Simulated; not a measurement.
# LaI (P6_3/mmc): zero-pressure volume and bulk modulus with BLYP

An exercise on one series of results from a longer session: the logs are not shown, and one member is left open.

Program: an electronic-structure code. Level of theory: DFT BLYP, scalar-relativistic, plane waves, PAW. These are calculated values, not measurements.

1 further run of the same task is left out (set aside as unsound or not needed).

### The system as given

It takes space group P6_3/mmc (No. 194, hexagonal). Conventional cell: a = 3.938 Å, b = 3.938 Å, c = 9.667 Å, α = 90.00°, β = 90.00°, γ = 120.00°. Around La (site symmetry -3m) lie 6 I at 3.32 Å. I (site symmetry -6m2) has 6 La at 3.32 Å as nearest neighbours.

Coordinates:

```
CELL_PARAMETERS angstrom
3.93830 0.00000 0.00000
-1.96915 3.41067 0.00000
0.00000 0.00000 9.66717
ATOMIC_POSITIONS crystal
La 0.00000 0.00000 0.00000
La 0.00000 0.00000 0.50000
I 0.33333 0.66667 0.25000
I 0.66667 0.33333 0.75000
```

At PBE, an earlier run found 1.10 GPa for this cell of 32.463 Å³/atom (8×8×4 mesh), a metal on this mesh.

The first run:

File input.yaml:

```yaml
crystal:
  lattice:
    - [3.9383017191, 0.0, 0.0]
    - [-1.9691508596, 3.4106693365, 0.0]
    - [0.0, 0.0, 9.6671703696]
  atoms:
    - { symbol: La, position: [0.0, 0.0, 0.0] }
    - { symbol: La, position: [0.0, 0.0, 0.5] }
    - { symbol: I, position: [0.3333333333, 0.6666666667, 0.25] }
    - { symbol: I, position: [0.6666666667, 0.3333333333, 0.75] }
basis:
  ecutwfc: 420
  ecutrho_ratio: 4
kpoints:
  mp_grid: { grid: [8, 8, 4] }
hamiltonian:
  xc: blyp
scf:
  occupations: { method: gaussian, width: 0.05 }
output:
  forces: true
  stress: true
  eigenvalues: true
relax:
  f_tol: 0.02
  max_steps: 40
  cell: { stress_tol: 0.2, fix: [volume] }
```

Command:

```sh
$ dft run input.yaml --threads 4 --pin off --max-ram 6144MiB --backend cpu --events-out ev --progress --plain --runs-dir out
```

Among the steps run: At the given cell; Stepping to 33.556 Å³/atom; Stepping to 36.428 Å³/atom; Stepping to 36.438 Å³/atom; Volume × 0.98 of the new zero; Volume × 1.02 of the new zero; Volume × 0.96 of the new zero; Volume × 1.04 of the new zero.

One table of the session follows, with a row left open; its other results are not shown here.

It belongs to the step «Energy and pressure against volume». 

| volume (Å³/atom) | energy (meV/atom) | pressure (GPa) |
| --- | --- | --- |
| 34.980 | 6.52 | 1.48 |
| 35.709 | ? | ? |
| 36.438 | 0.00 | 0.00 |
| 37.167 | 1.43 | -0.62 |
| 37.895 | 5.43 | -1.15 |

Estimate the missing values for volume (Å³/atom) = 35.709.

Worked estimate for «energy (meV/atom)». A straight line through the neighbours (34.980, 6.52) and (36.438, 0.00) gives 6.52 + (0.00 − 6.52) × (35.709 − 34.980) / (36.438 − 34.980) = 3.26; a parabola fitted to 3 rows on both sides gives 1.70.

As computed: energy (meV/atom): 1.57; pressure (GPa): 0.70. In «energy (meV/atom)» the line misses by +1.69 and the parabola by +0.13.

Wall times with 4 atoms in the input, where recorded: BLYP fixed-volume relaxation (8 runs), 4.2 to 6.8 s each; PBE fixed-volume relaxation, 7.1 s. They ran on 4 threads of Intel Xeon Platinum 8559C (Emerald Rapids). This isn't a like-for-like benchmark. The hosts were shared, so the times are rough. The program was a development build.
